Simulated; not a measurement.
# W₃N₄: pressure against volume

W₃N₄, Pm-3m, a = 4.216 Å. The structure is a COD entry; whether it is the stable form wasn't checked. The program: PBE, PAW, 420 eV, Γ-centred 8×8×8 mesh on 7 atoms, Gaussian smearing 0.10 eV; no spin polarisation. Symmetry fixes shape and atoms, so the cell is only scaled; pressure is positive in compression.

| V (Å³/atom) | P (GPa) |
| --- | --- |
| 9.422 | ? |
| 9.743 | 40.25 |
| 10.064 | 24.57 |
| 10.385 | 11.27 |
| 10.706 | 0.00 |
| 11.028 | -9.56 |
| 11.349 | -17.67 |
| 11.777 | -26.57 |

Question: Take V0 = 10.706 Å³/atom, fit the third-order Birch–Murnaghan form to the other rows, and predict the missing pressure.

Answer: With the Eulerian strain f = ½[(V0/V)^(2/3) − 1] and y = P/[3f(1 + 2f)^(5/2)], the form is the line y = B0 + 1.5 B0 (B0′ − 4) f. Rows (f, y): 0.03243, 353.6; 0.02104, 351.1; 0.01025, 348.4; -0.00978, 342.3; -0.01907, 340.4; -0.03079, 337.2. Means f = 0.0006800, y = 345.50; Σ(Δf)² = 0.003004, ΣΔfΔy = 0.7943; the slope is their ratio. y = 345.3 + 264.4 f GPa, so B0 = 345.3 GPa and B0′ = 4 + 2 × (264.4)/(3 × 345.3) = 4.51. At V = 9.422, f = 0.04445, y = 357.05 and P = 58.91 GPa. The run gave 58.76 GPa, so the fit is 0.15 GPa too high, a small miss on the scale of the series.

Spin–orbit coupling is left out, which can shift energies with elements as heavy as these.

Wall time of the runs with 7 atoms in the input, where recorded: PBE single point (7 runs), 2.4 to 3.7 s each on 2 threads of Arm Neoverse V2; PBE cell relaxation, 14 s on 2 threads of Intel Xeon Platinum 8259CL (Skylake/Cascade Lake). This isn't a like-for-like benchmark. The hosts were shared, so the times are rough. The program was a development build.
